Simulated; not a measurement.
SCF settings study, LaAgSO

System: LaAgSO, an experimental structure (space group P4/nmm); the cell holds 8 atoms. Source: COD entry 2105344; it may be a high-temperature, high-pressure or metastable form.

```
CELL_PARAMETERS angstrom
4.05000 0.00000 0.00000
0.00000 4.05000 0.00000
0.00000 0.00000 9.03900
ATOMIC_POSITIONS crystal
Ag 0.00000 0.00000 0.50000
Ag 0.50000 0.50000 0.50000
O 0.00000 0.00000 0.00000
O 0.50000 0.50000 0.00000
S 0.50000 0.00000 0.69290
S 0.00000 0.50000 0.30710
La 0.50000 0.00000 0.13560
La 0.00000 0.50000 0.86440
```

Site labels below count the atoms in this order, from 1.

These are results of DFT, PBE, PAW, plane waves, scalar-relativistic in a development build ahead of 0.2.0, not measurements.

```yaml
plane_wave_cutoff: 420 eV
k_point_mesh: 5×5×3 (Γ-centred)
occupations: Fermi–Dirac smearing, 0.03 eV
spin: off
```

The starting density is a sum of atomic densities corrected by a trained network, so it is already close to self-consistency.

Gaps of semilocal functionals run low against measured ones.

Machine: 2 threads of Arm Neoverse V1 (shared host).

One run per row. The search for lower states is off throughout, and rows that name a mixer don't switch to direct minimisation unless they say so. “A, then B” is a new run with the settings A changed by B. Counts include iterations that the program adds to test a close or to solve more bands, and some failed runs stop two short of their limit.

| settings | iteration limit | outcome | wall time (s) | result against the default run |
| --- | --- | --- | --- | --- |
| default SCF settings | default | converged in 8 iterations | 3.9 | reference |
| linear mixing, β 0.2, no preconditioner | 50 | converged in 24 iterations | 5.7 | the same free energy |
| Broyden, β 0.7, history 2, no preconditioner | 50 | converged in 9 iterations | 3.9 | the same free energy |
| MSR1 mixing, preconditioner Resta | 50 | converged in 8 iterations | 3.4 | the same free energy |
| linear mixing, β 0.5, no preconditioner | 50 | cut off at the time limit after 43 iterations | 150 | cycles |
| Broyden, β 0.5, preconditioner Kerker | 50 | converged in 10 iterations | 4.2 | the same free energy |
| iteration limit 5 | 5 | not converged after 5 iterations | 2.9 | cut off early |
| iteration limit 5, then iteration limit raised to 200 | 200 | converged in 8 iterations | 3.9 | the same free energy |
| direct minimisation | 150 | converged in 7 iterations | 18 | the same free energy |
| Broyden, β 0.1, history 16, no preconditioner | 50 | converged in 10 iterations | 4.3 | the same free energy |
| Fermi–Dirac width 0.003 eV, no switch to direct minimisation | 50 | converged in 8 iterations | 4 | free energy unchanged, zero-width estimate unchanged |

With the default settings (MSR1 mixing, preconditioner Resta) the run converges, with a gap of 1.38 eV on the k-mesh. At the default threshold and band count the same state takes 7 iterations at best (“direct minimisation”) and 24 at worst (“linear mixing, β 0.2, no preconditioner”). 2 of 11 runs gave no result.
